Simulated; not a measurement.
Runs of the program on B5W2. Symmetry: R-3m, No. 166, trigonal system. The conventional cell has a = 3.011 Å, b = 3.011 Å, c = 20.930 Å, α = 90.00°, β = 90.00°, γ = 120.00°. Around W (site symmetry 3m) lie 13 B at 2.31 to 2.59 Å. B (site symmetry -3m) has 6 B at 1.78 Å as nearest neighbours. Around B (site symmetry 3m) lie 3 B at 1.74 Å. B (site symmetry 3m) is surrounded by 6 B at 1.78 to 1.92 Å.

```tsv
task	level	U	cell	k mesh	cutoff (eV)	points for each segment of the path	hubbard projectors	double counting	gap on the mesh (eV)	pressure (GPa)	relaxed volume (Å³/atom)	largest force (eV/Å)
band structure	BLYP	-	as given	10 × 10 × 10	420	10	-	-	none	38.4	-	0.53
relaxation of cell and atoms	PBE+U	W d U = 3 eV	relaxed	10 × 10 × 10	420	-	ortho-atomic (the default)	fll (the default)	none	0.0	8.45	-
relaxation of cell and atoms	PBE	-	relaxed	7 × 7 × 7	420	-	-	-	none	0.0	8.44	-
relaxation of cell and atoms	PBE+U	W d U = 1 eV	relaxed	10 × 10 × 10	420	-	ortho-atomic (the default)	fll (the default)	none	0.0	8.45	-
band structure	revPBE	-	as given	10 × 10 × 10	420	10	-	-	none	31.8	-	0.51
relaxation of cell and atoms	PBE+U	W d U = 5 eV	relaxed	10 × 10 × 10	420	-	ortho-atomic (the default)	fll (the default)	none	0.0	(b)	-
band structure	PBE	-	as given	10 × 10 × 10	420	10	-	-	none	(a)	-	0.51
band structure	r2SCAN	-	as given	10 × 10 × 10	500	10	-	-	none	23.3	-	0.57
```

Alike in all rows: potentials or basis built-in PAW; no spin polarisation; smearing fermi-dirac 0.05 eV.

Q: Estimate the missing entries.

A: (a) 28.0; (b) 8.46.

Caveats: the plane-wave basis is chosen anew once the cell has moved, so the energies of steps on either side of that aren't comparable (some runs); the PAW data sets come from PBE, with cores solved anew for the run's functional, which leaves a small shift of forces and pressure (some runs); U without spin polarisation on a metal has little footing (some runs); the U is typed as a test and isn't derived for this compound (some runs); the potentials were made for another functional, which shifts forces and pressure (some runs); the pressure on the cell as given is tens of GPa (some runs).

A k mesh can miss the band edges, and the runs leave out spin-orbit coupling on W.

A gap of «none» marks a metal or a gap under the smearing width.

Not every run made on this cell is shown here.

Wall times with 7 atoms in the input: PBE band structure, 4.2 s; BLYP band structure, 4.7 s; revPBE band structure, 5.5 s; r2SCAN band structure, 9.1 s; PBE cell relaxation, 10 s; PBE+U cell relaxation (3 runs), 39 to 45 s each. They ran on 4 threads of Arm Neoverse V1 or Arm Neoverse V2. Launch command: `dft run input.yaml --threads 4 --pin off --max-ram 11264MiB --backend cpu --events-out ev --progress --plain --runs-dir out`. This isn't a like-for-like benchmark. The hosts were shared with other jobs. The program was a development build.
